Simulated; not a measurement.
## Single run: BiF₅

Run with:

```bash
dft run input.yaml --threads 1 --pin off --max-ram 2560MiB --backend cpu --events-out ev --progress --plain --runs-dir out
```

input.yaml:

```yaml
crystal:
  lattice:
    - [0.0, 0.0, 4.279119]
    - [3.329496, -3.329496, 2.139559]
    - [3.329496, 3.329496, -2.139559]
  atoms:
    - { symbol: F, position: [0.109, 0.158, 0.376] }
    - { symbol: F, position: [0.267, 0.624, 0.158] }
    - { symbol: F, position: [0.891, 0.842, 0.624] }
    - { symbol: F, position: [0.733, 0.376, 0.842] }
    - { symbol: Bi, position: [0.0, 0.0, 0.0] }
    - { symbol: F, position: [0.5, 0.0, 0.0] }
  symmetry: { tolerance: 0.0003 }
kpoints:
  mp_grid: { grid: [5, 5, 5], shift: [0, 0, 0] }
magnetization:
  spin_polarized: false
scf:
  occupations: { method: fermi_dirac }
hamiltonian:
  pseudopotentials: { kind: paw }
  xc: pbe
basis:
  ecutwfc: "22.0 Ry"
output:
  forces: true
  stress: true
  eigenvalues: true
```

Origin of the cell: a database entry, scaled a little.

The smearing width isn't typed, so it takes its default of 0.1 eV.

Output (shortened):

```
SCF iter   1: F=—  HF=-16431.497659 eV  Δρ=2.90e-2  dr2=1.76e-1  defer=5
SCF iter   2: F=—  HF=-16431.459511 eV  Δρ=1.01e-2  dr2=4.56e-2  defer=21
SCF iter   3: F=—  HF=-16431.455242 eV  Δρ=5.89e-3  dr2=5.90e-3
SCF iter   4: F=—  HF=-16431.456449 eV  Δρ=2.97e-3  dr2=2.59e-3
SCF iter   5: F=—  HF=-16431.456130 eV  Δρ=6.18e-4  dr2=7.53e-5
SCF iter   6: F=—  HF=-16431.456244 eV  Δρ=1.44e-4  dr2=4.82e-6
SCF iter   7: F=-16431.456251 eV  HF=-16431.456251 eV  Δρ=1.32e-5  dr2=4.88e-8
SCF 1 converged in 7 iterations: F = -16431.456251 eV  dr2 = 4.88e-8
SCF converged after 7 iterations
Free energy (F): -16431.456251 eV
Harris-Foulkes:  -16431.456251 eV  (|F-HF|=4.30e-8)
Internal energy: -16431.456251 eV  (E = F + TS)
E sigma→0 (E₀):  -16431.456251 eV
Entropy (-TS):   -0.000000 eV (-0.000 meV/atom)
[… 18 lines left out …]
  atom   2  F     -0.510071     1.596773     0.000000
  atom   3  F     -1.596773    -0.510071    -0.000000
  atom   4  F      0.510071    -1.596773    -0.000000
  atom   5  Bi     0.000000     0.000000     0.000000
  atom   6  F      0.000000    -0.000000     0.000000
  max |Σ_I F_I| component: 1.11e-16 eV/Å
--- Stress (GPa, compression-positive) ---
       12.101486      -0.000000      -0.000000
        0.000000      12.101486       0.000001
        0.000000       0.000001       3.992068
  P = ⅓ Tr σ = 9.3983 GPa (93.983 kbar)
```

Caveats: no spin-orbit coupling, though heavy elements are present; settings drawn outside the advised range, so the result may not be the system's; the cutoff lies below the datasets' advice.

Time: 1.2 s of wall time on 1 CPU thread(s) of a shared host, from the program's own first density.
